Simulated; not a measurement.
## Straining Mn₃Si

The calculation used an electronic-structure code, DFT PBE, scalar-relativistic, plane waves, PAW. Run with 420 eV cutoff, 16×16×16 k-mesh, Gaussian smearing of 0.10 eV, collinear spin.

The relaxed crystal:

```
Mn Si
1.0
     0.00000    2.82113    2.82113
     2.82113    0.00000    2.82113
     2.82113    2.82113    0.00000
Mn Si
3 1
Cartesian
  2.8211 2.8211 2.8211
  1.4106 1.4106 1.4106
  4.2317 4.2317 4.2317
  0.0000 0.0000 0.0000
```

Deformation: all cell vectors scaled alike, the atoms relaxed, all within the symmetry that the strain leaves. Energies are extrapolated to zero smearing.

```
strain (%)  ΔE (meV/atom) a (Å) b (Å) c (Å) moment (μB/cell)
      -6.0          289.1  3.750  3.750  3.750              1.57
      -4.0          119.7  3.830  3.830  3.830              1.32
      -2.0           28.4  3.910  3.910  3.910              1.08
      +0.0            0.0  3.990  3.990  3.990              1.01
      +2.0           24.5  4.069  4.069  4.069              1.00
      +4.0           92.8  4.149  4.149  4.149              1.00
      +6.0          194.5  4.229  4.229  4.229              1.00
```

Task: What stiffness (1/V) d²E/dε² at zero strain does a cubic fit over all points give?

Result: A cubic fit gives (1/V) d²E/dε² = 1919 GPa at zero strain (nine times the bulk modulus at fixed shape).

Timing: 7 of the runs behind this (PBE single point; inputs of 4 atoms) took 39 to 84 s of wall time each (median 40 s), on one thread of Arm Neoverse V2. Launch command: `dft run input.yaml --threads 1 --pin off --max-ram 2560MiB --backend cpu --events-out ev --progress --plain --runs-dir out`. The hosts were shared with other jobs. The program was a development build.
